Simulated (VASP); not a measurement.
# HgSe (F-43m) in VASP: settings compared

One crystal, HgSe, is run at these levels: r2SCAN, SCAN, rSCAN; tasks: band structure.

Everything below comes from runs of VASP 6.6.1. Logs are shortened: lines on timing, memory, paths and dates and some standing lists are left out, and cuts for length are marked.

### 1 The structure

It takes space group F-43m (No. 216, cubic). Conventional cell: a = 6.078 Å, b = 6.078 Å, c = 6.078 Å, α = 90.00°, β = 90.00°, γ = 90.00°. Hg (site symmetry -43m) is surrounded by 4 Se at 2.63 Å. Se (site symmetry -43m) has 4 Hg at 2.63 Å as nearest neighbours.

### 2 Band structure, r2SCAN

INCAR reads:

```
SYSTEM = HgSe
ALGO = Normal
EDIFF = 1E-7
ENCUT = 520
ISIF = 2
ISMEAR = -1
LASPH = .TRUE.
LCHARG = .FALSE.
LMIXTAU = .TRUE.
LREAL = .FALSE.
LWAVE = .FALSE.
METAGGA = R2SCAN
NBANDS = 16
NELM = 100
PREC = Accurate
SIGMA = 0.05
```

KPOINTS reads:

```
k-points
0
G
  8 8 8
  0 0 0
```

POSCAR reads:

```
HgSe
1.0
    0.0000000000      3.0390000000      3.0390000000
    3.0390000000      0.0000000000      3.0390000000
    3.0390000000      3.0390000000      0.0000000000
Hg Se
1 1
Direct
    0.0000000000      0.0000000000      0.0000000000
    0.7500000000      0.7500000000      0.7500000000
```

KPOINTS_OPT reads:

```
path GXWKGLUWLK,UX
10
line-mode
reciprocal
 0.0000000000  0.0000000000  0.0000000000  G
 0.5000000000  0.0000000000  0.5000000000  X

 0.5000000000  0.0000000000  0.5000000000  X
 0.5000000000  0.2500000000  0.7500000000  W

 0.5000000000  0.2500000000  0.7500000000  W
 0.3750000000  0.3750000000  0.7500000000  K

 0.3750000000  0.3750000000  0.7500000000  K
 0.0000000000  0.0000000000  0.0000000000  G

 0.0000000000  0.0000000000  0.0000000000  G
 0.5000000000  0.5000000000  0.5000000000  L

 0.5000000000  0.5000000000  0.5000000000  L
 0.6250000000  0.2500000000  0.6250000000  U

 0.6250000000  0.2500000000  0.6250000000  U
 0.5000000000  0.2500000000  0.7500000000  W

 0.5000000000  0.2500000000  0.7500000000  W
 0.5000000000  0.5000000000  0.5000000000  L

 0.5000000000  0.5000000000  0.5000000000  L
 0.3750000000  0.3750000000  0.7500000000  K

 0.6250000000  0.2500000000  0.6250000000  U
 0.5000000000  0.0000000000  0.5000000000  X
```

Potentials or basis: VASP PAW PBE potentials, release 64 (Hg, Se).

Launch:

```sh
$ cat potpaw_PBE.64/Hg/POTCAR potpaw_PBE.64/Se/POTCAR > POTCAR
$ mpirun -np 1 vasp_std > vasp.out
```

OUTCAR:

```text
SYSTEM = HgSe
   EDIFF = 1E-7
   ENCUT = 520
   ISIF = 2
   ISMEAR = -1
   LASPH = .TRUE.
   LREAL = .FALSE.
   METAGGA = R2SCAN
   NELM = 100
   PREC = Accurate

 ion  position               nearest neighbor table
   1  0.000  0.000  0.000-   2 2.63   2 2.63   2 2.63   2 2.63
   2  0.750  0.750  0.750-   1 2.63   1 2.63   1 2.63   1 2.63

  LATTYP: Found a face centered cubic cell.
 ALAT       =     6.0780000000

  Lattice vectors:

 A1 = (   0.0000000000,   3.0390000000,   3.0390000000)
 A2 = (   3.0390000000,   0.0000000000,   3.0390000000)
 A3 = (   3.0390000000,   3.0390000000,   0.0000000000)

Analysis of symmetry for initial positions (statically):
=====================================================================
 Subroutine PRICEL returns:
 Original cell was already a primitive cell.

 Routine SETGRP: Setting up the symmetry group for a
 face centered cubic supercell.

 Subroutine GETGRP returns: Found 24 space group operations
 (whereof 24 operations were pure point group operations)
 out of a pool of 48 trial point group operations.

The static configuration has the point symmetry T_d .

Analysis of symmetry for dynamics (positions and initial velocities):
=====================================================================
 Subroutine PRICEL returns:
 Original cell was already a primitive cell.

 Routine SETGRP: Setting up the symmetry group for a
 face centered cubic supercell.

 Subroutine GETGRP returns: Found 24 space group operations
 (whereof 24 operations were pure point group operations)
 out of a pool of 48 trial point group operations.

The dynamic configuration has the point symmetry T_d .

 Subroutine INISYM returns: Found 24 space group operations
 (whereof 24 operations are pure point group operations),
 and found     1 'primitive' translations

----------------------------------------------------------------------------------------

                                     Primitive cell

  volume of cell :      56.1335

  direct lattice vectors                    reciprocal lattice vectors
     0.000000000  3.039000000  3.039000000    -0.164527805  0.164527805  0.164527805
     3.039000000  0.000000000  3.039000000     0.164527805 -0.164527805  0.164527805
     3.039000000  3.039000000  0.000000000     0.164527805  0.164527805 -0.164527805

  length of vectors
     4.297795016  4.297795016  4.297795016     0.284970518  0.284970518  0.284970518

  position of ions in fractional coordinates (direct lattice)
     0.000000000  0.000000000  0.000000000
     0.750000000  0.750000000  0.750000000

  ion indices of the primitive-cell ions
   primitive index   ion index
                 1           1
                 2           2

----------------------------------------------------------------------------------------

 KPOINTS: k-points

Automatic generation of k-mesh.
 Grid dimensions read from file:
 generate k-points for:    8    8    8

 Generating k-lattice:

  Cartesian coordinates                     Fractional coordinates (reciprocal lattice)
    -0.020565976  0.020565976  0.020565976     0.125000000  0.000000000  0.000000000
     0.020565976 -0.020565976  0.020565976     0.000000000  0.125000000  0.000000000
     0.020565976  0.020565976 -0.020565976     0.000000000  0.000000000  0.125000000

  Length of vectors
     0.035621315  0.035621315  0.035621315

  Shift w.r.t. Gamma in fractional coordinates (k-lattice)
     0.000000000  0.000000000  0.000000000

 Subroutine IBZKPT returns following result:
 ===========================================

 Found     29 irreducible k-points:

 Following reciprocal coordinates:
            Coordinates               Weight
  0.000000  0.000000  0.000000      1.000000
  0.125000  0.000000  0.000000      8.000000
  0.250000  0.000000  0.000000      8.000000
  0.375000  0.000000  0.000000      8.000000
  0.500000  0.000000  0.000000      4.000000
  0.125000  0.125000  0.000000      6.000000
[... 16 lines left out ...]
  0.500000  0.250000  0.125000     48.000000
 -0.375000  0.250000  0.125000     24.000000
 [... further k-points ...]
   k-points           NKPTS =     29   k-points in BZ     NKDIM =     29   number of bands    NBANDS=     16
   number of dos      NEDOS =    301   number of ions     NIONS =      2
   total plane-waves  NPLWV =  32768
   dimension x,y,z NGX =    32 NGY =   32 NGZ =   32
   dimension x,y,z NGXF=    64 NGYF=   64 NGZF=   64
   ions per type =               1   1
   NGX,Y,Z   is equivalent  to a cutoff of  12.38, 12.38, 12.38 a.u.
   NGXF,Y,Z  is equivalent  to a cutoff of  24.76, 24.76, 24.76 a.u.
 SYSTEM =  HgSe
   PREC   = accura    normal or accurate (medium, high low for compatibility)
   ISTART =      0    job   : 0-new  1-cont  2-samecut
   ICHARG =      2    charge: 1-file 2-atom 10-const
   ISPIN  =      1    spin polarized calculation?
   LNONCOLLINEAR =      F non collinear calculations
   LSORBIT =      F    spin-orbit coupling
   LASPH  =      T    aspherical Exc in radial PAW
   ENCUT  =  520.0 eV  38.22 Ry    6.18 a.u.   7.99  7.99  7.99*2*pi/ulx,y,z
   NELM   =    100;   NELMIN=  2; NELMDL= -5     # of ELM steps
   EDIFF  = 0.1E-06   stopping-criterion for ELM
   LREAL  =      F    real-space projection
   EDIFFG = 0.1E-05   stopping-criterion for IOM
   NSW    =      0    number of steps for IOM
   IBRION =     -1    ionic relax: 0-MD 1-quasi-New 2-CG
   NFREE  =      0    steps in history (QN), initial steepest desc. (CG)
   ISIF   =      2    stress and relaxation
   ISYM   =      2    0-nonsym 1-usesym 2-fastsym
   POTIM  = 0.5000    time-step for ionic-motion
   TEBEG  =    0.0;   TEEND  =   0.0 temperature during run
   PSTRESS=    0.0 pullay stress
   NELECT =      18.0000    total number of electrons
   NUPDOWN=      -1.0000    fix difference up-down
   EMIN   =  10.00;   EMAX   =-10.00  energy-range for DOS
   EFERMI =   0.00;   METHOD = LEGACY
   ISMEAR =    -1;   SIGMA  =   0.05  broadening in eV -4-tet -1-fermi 0-gaus
   EFERMI_NEDOS =   21; number of points for ismear=-14 and -15
   IALGO  =     38    algorithm
   IMIX   =      4    mixing-type and parameters
     AMIX     =   0.40;   BMIX     =  1.00
     AMIX_MAG =   1.60;   BMIX_MAG =  1.00
  volume/ion in A,a.u.               =      28.07       189.40
  Fermi-wavevector in a.u.,A,eV,Ry     =   1.120534  2.117502 17.083421  1.255596
  Thomas-Fermi vector in A             =   2.257181
   LORBIT       =      0    0 simple, 1 ext, 2 COOP (PROOUT), +10 PAW based schemes
   METAGGA = R2SCAN    functional components
   LHFCALC =     F    Hartree Fock is set to
   AEXX    =    0.0000 exact exchange contribution
   IVDW    =     0    specifies the selected vdW correction
   LEPSILON=     F    determine dielectric tensor
   LRPA    =     F    only Hartree local field effects (RPA)
 non-spin polarized calculation
  energy-cutoff  :      520.00
  volume of cell :       56.13
 maximum number of plane-waves:      1540
   NGX = 15   NGY = 15   NGZ = 15

 number of electron      18.0000004 magnetization

 Free energy of the ion-electron system (eV)
  ---------------------------------------------------
  ext. energy  EPLUGINS =         0.00000000
  ---------------------------------------------------
  free energy    TOTEN  =       -64.11782647 eV

  energy without entropy =      -64.11723652  energy(sigma->0) =      -64.11753150

 E-fermi :   1.5384     XC(G=0):  -9.6619

 val. band max:        1.4847378461   @ k =   0.0000   0.0000   0.0000
 cond. band min:       2.2983907475   @ k =   0.1250   0.0000   0.0000
 fundamental gap:      0.8136529014
 Fermi energy:         1.5384432236

 k-point     1 :       0.0000    0.0000    0.0000
  band No.  band energies     occupation
      1     -12.4877      2.00000
      2      -5.9527      2.00000
      3      -5.9527      2.00000
      4      -5.9527      2.00000
      5      -5.1521      2.00000
      6      -5.1521      2.00000
[... 8 lines left out ...]
     15      13.3798      0.00000
     16      13.3798      0.00000

 k-point     2 :       0.1250    0.0000    0.0000
  band No.  band energies     occupation
      1     -12.4187      2.00000
      2      -5.9205      2.00000
      3      -5.9205      2.00000
      4      -5.9193      2.00000
      5      -5.1544      2.00000
      6      -5.1544      2.00000
[... 8 lines left out ...]
     15      12.4631      0.00000
     16      12.4631      0.00000

 k-point     3 :       0.2500    0.0000    0.0000
  band No.  band energies     occupation
      1     -12.2471      2.00000
      2      -5.8482      2.00000
      3      -5.8482      2.00000
      4      -5.7612      2.00000
      5      -5.1487      2.00000
      6      -5.1487      2.00000
[... 8 lines left out ...]
     15      12.1607      0.00000
     16      12.1607      0.00000

 k-point     4 :       0.3750    0.0000    0.0000
  band No.  band energies     occupation
      1     -12.0683      2.00000
      2      -5.7882      2.00000
      3      -5.7882      2.00000
      4      -5.3548      2.00000
      5      -5.1222      2.00000
      6      -5.1222      2.00000
[... 8 lines left out ...]
     15      12.9423      0.00000
     16      12.9423      0.00000
[... 324 lines left out ...]
 k-point    22 :       0.3750    0.2500    0.1250
  band No.  band energies     occupation
      1     -12.1166      2.00000
      2      -5.8218      2.00000
      3      -5.7310      2.00000
      4      -5.6497      2.00000
      5      -5.1808      2.00000
      6      -5.0923      2.00000
[... 8 lines left out ...]
     15      13.4912      0.00000
     16      14.1709      0.00000

 k-point    23 :       0.5000    0.2500    0.1250
  band No.  band energies     occupation
      1     -11.9713      2.00000
      2      -5.7320      2.00000
      3      -5.6794      2.00000
      4      -5.3755      2.00000
      5      -5.1171      2.00000
      6      -5.0243      2.00000
[... 8 lines left out ...]
     15      13.7561      0.00000
     16      14.2824      0.00000

 k-point    24 :      -0.3750    0.2500    0.1250
  band No.  band energies     occupation
      1     -11.9100      2.00000
      2      -5.7108      2.00000
      3      -5.6543      2.00000
      4      -5.2066      2.00000
      5      -5.1324      2.00000
      6      -4.7430      2.00000
[... 8 lines left out ...]
     15      13.4511      0.00000
     16      14.3723      0.00000

 [... further k-points ...]
[... 5 lines left out ...]
  --------------------------------------------------------------------------------------
  -------------------------------------------------------------------------------------
  Total        1.1244711      1.1244711      1.1244711      0.0000000      0.0000000      0.0000000
  in kB       32.0949556     32.0949556     32.0949556      0.0000000      0.0000000      0.0000000
  external PRESSURE =      32.0949556 kB  Pullay stress =       0.0000000 kB

 VOLUME and BASIS-vectors are now :
 -----------------------------------------------------------------------------
  energy-cutoff  :      520.00
  volume of cell :       56.13
      direct lattice vectors                 reciprocal lattice vectors
     0.000000000  3.039000000  3.039000000    -0.164527805  0.164527805  0.164527805
     3.039000000  0.000000000  3.039000000     0.164527805 -0.164527805  0.164527805
     3.039000000  3.039000000  0.000000000     0.164527805  0.164527805 -0.164527805

 POSITION                                       TOTAL-FORCE (eV/Angst)
 -----------------------------------------------------------------------------------
      0.00000      0.00000      0.00000        -0.000000     -0.000000     -0.000000
      4.55850      4.55850      4.55850         0.000000      0.000000      0.000000
 -----------------------------------------------------------------------------------
    total drift:                                0.000001      0.000001      0.000001

  FREE ENERGIE OF THE ION-ELECTRON SYSTEM (eV)
  ---------------------------------------------------
  free  energy   TOTEN  =       -64.1178264703 eV

  energy  without entropy=      -64.1172365241  energy(sigma->0) =      -64.11753150
```

Run time: 81 s. Hardware: 1 thread of Intel Xeon 6975P-C (Granite Rapids), shared host; peak memory 0.2 GiB.

Results:

```
Free energy             : -64.1178 eV
Pressure                : 3.2 GPa
Band gap along the path : none (metal or under the smearing width)
```

Levels at the corners of the path, in eV from the Fermi level:
```tsv
point	band 5	band 6	band 7	band 8	band 9	band 10	band 11	band 12	band 13	band 14
Γ	-6.69	-6.69	-0.68	-0.05	-0.05	-0.05	5.87	5.87	5.87	8.83
X	-6.57	-6.30	-5.26	-2.44	-2.44	2.97	3.24	8.88	10.45	10.45
X	-6.57	-6.30	-5.26	-2.44	-2.44	2.97	3.24	8.88	10.45	10.45
W	-6.75	-6.05	-5.47	-2.88	-2.56	3.89	5.37	6.57	7.77	10.84
W	-6.75	-6.05	-5.47	-2.88	-2.56	3.89	5.37	6.57	7.77	10.84
K	-6.63	-6.14	-5.43	-3.03	-2.00	3.17	4.76	8.31	8.73	8.94
K	-6.63	-6.14	-5.43	-3.03	-2.00	3.17	4.76	8.31	8.73	8.94
Γ	-6.69	-6.69	-0.68	-0.05	-0.05	-0.05	5.87	5.87	5.87	8.83
Γ	-6.69	-6.69	-0.68	-0.05	-0.05	-0.05	5.87	5.87	5.87	8.83
L	-6.64	-6.35	-5.71	-1.06	-1.06	1.35	6.63	6.63	7.34	9.61
L	-6.64	-6.35	-5.71	-1.06	-1.06	1.35	6.63	6.63	7.34	9.61
U	-6.63	-6.14	-5.43	-3.03	-2.00	3.17	4.76	8.31	8.73	8.94
U	-6.63	-6.14	-5.43	-3.03	-2.00	3.17	4.76	8.31	8.73	8.94
W	-6.75	-6.05	-5.47	-2.88	-2.56	3.89	5.37	6.57	7.77	10.84
W	-6.75	-6.05	-5.47	-2.88	-2.56	3.89	5.37	6.57	7.77	10.84
L	-6.64	-6.35	-5.71	-1.06	-1.06	1.35	6.63	6.63	7.34	9.61
L	-6.64	-6.35	-5.71	-1.06	-1.06	1.35	6.63	6.63	7.34	9.61
K	-6.63	-6.14	-5.43	-3.03	-2.00	3.17	4.76	8.31	8.73	8.94
U	-6.63	-6.14	-5.43	-3.03	-2.00	3.17	4.76	8.31	8.73	8.94
X	-6.57	-6.30	-5.26	-2.44	-2.44	2.97	3.24	8.88	10.45	10.45
```

Caveat: the PAW data sets were made with another functional, which shifts forces and pressure a little; spin-orbit coupling is left out, which moves the levels of the heavy elements.

[end of part 1 of 3]
